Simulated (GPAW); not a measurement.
Y:

```xyz
2
Lattice="3.6474 0.0000 0.0000 -1.8237 3.1587 0.0000 0.0000 0.0000 5.7306" Properties=species:S:1:pos:R:3 pbc="T T T"
Y     1.8237    1.0529    4.2980
Y     0.0000    2.1058    1.4326
```

```yaml
Program: GPAW 26.7.0
Task: relaxation of cell and atoms
Functional: PBE
Dispersion: D3(BJ)
Potentials_or_basis: GPAW PAW data sets (gpaw-data 1.2.1)
Cutoff: 600 eV
Basis: pw
k_mesh: 6 × 6 × 4
Occupations: fermi-dirac, width 0.05 eV
Spin: no spin polarisation
```

At the start: pressure -1.8 GPa; volume 33.01 Å³/atom.

**Question.** How do energy, volume and symmetry change on relaxing?

**Answer.** Over 3 steps the energy falls by 8.8 meV/atom and the volume is 31.51 Å³/atom (-4.6 %); space group P6_3/mmc (No. 194, to 0.05 Å).

The path:
| step | energy change (eV) | largest force (eV/Å) | pressure (GPa) | volume (Å³) |
| --- | --- | --- | --- | --- |
| 1 | 0.0000 | 0.0000 | -1.80 | 66.02 |
| 2 | -0.0056 | 0.0001 | -1.50 | 65.50 |
| 3 | -0.0176 | 0.0000 | 0.09 | 63.02 |

Final structure:
```yaml
crystal:
  lattice:
    - [3.60223, 0.00000, 0.00000]
    - [-1.80111, 3.11962, 0.00000]
    - [0.00000, 0.00000, 5.60786]
  atoms:
    - { symbol: Y, position: [0.66667, 0.33333, 0.75000] }
    - { symbol: Y, position: [0.33333, 0.66667, 0.25000] }
```

Caveat: the real-space grid changes only in steps as the cell moves; pairwise dispersion overbinds metals, which lowers pressure and volume.

Run time: the PBE+D3(BJ) cell relaxation behind this (2 atoms in its input) took 47 s on one thread of Intel Xeon Platinum 8375C (Ice Lake). The host was shared with other jobs.
